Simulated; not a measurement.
In2O3: 113In NMR of the central transition

Cell: a structure deposited in the COD, ions relaxed with PBE at fixed cell.

Space group R-3c:H (No. 167); a = 5.4870, c = 14.5100 Å, γ = 120.00°.

| site | Wyckoff | site symmetry | x | y | z |
| --- | --- | --- | --- | --- | --- |
| In | 12c | 3. | 0.0000 | 0.0000 | 0.8579 |
| O | 18e | .2 | 0.9626 | 0.3333 | 0.0833 |

One atom of each set is listed; the run and its k-mesh use a cell of 10 atoms with edges of 5.78, 5.78, 5.78 Å.

The numbers come from a DFT calculation (PBE, plane waves and PAW, scalar-relativistic, 420 eV cutoff, Γ-centred 4×4×4 k-points, Fermi–Dirac smearing 0.02 eV).

113In has I = 9/2 and Q = 761.0 mb (Pyykkö 2018); at 14.1 T its Larmor frequency is ν₀ = 132.0 MHz (from the bare nuclear moment; shielding lowers the observed one by a per cent or two). Only the quadrupole interaction is simulated: positions count from each site's isotropic chemical shift, and shift anisotropy, dipolar and J coupling are left out.

Problem. What does the 113In spectrum (static powder) show for each site?

Solution. 

```tsv
site	first shell	C_Q (MHz)	η	P_Q (MHz)	δ_QIS (ppm)	breadth (kHz)
In	6 O at 2.12–2.26 Å	88.6	0.00	88.6	-625	430
```

δ_QIS = −(ν_Q²/30ν₀²)[I(I+1) − 3/4](1 + η²/3) × 10⁶ ppm with ν_Q = 3|C_Q|/[2I(2I−1)]; it falls as 1/B₀² in ppm, and the breadth as 1/B₀ in kHz.

An axis of threefold or higher order runs through In, so V_zz lies along it and η is zero.

At this cell the PBE pressure is 8 GPa, so with PBE the cell would grow if it were relaxed. Without spin–orbit coupling (the program notes it for In) the gradients can shift by some per cent, and by up to a factor of two, as the program warns.

The run behind this (10 atoms in its input) needed 17 s on one thread of Arm Neoverse V2. Command: `dft run input.yaml --threads 1 --pin off --max-ram 3072MiB --backend cpu --events-out ev --progress --plain --runs-dir out`. The host was shared with other jobs. The program was a development build.
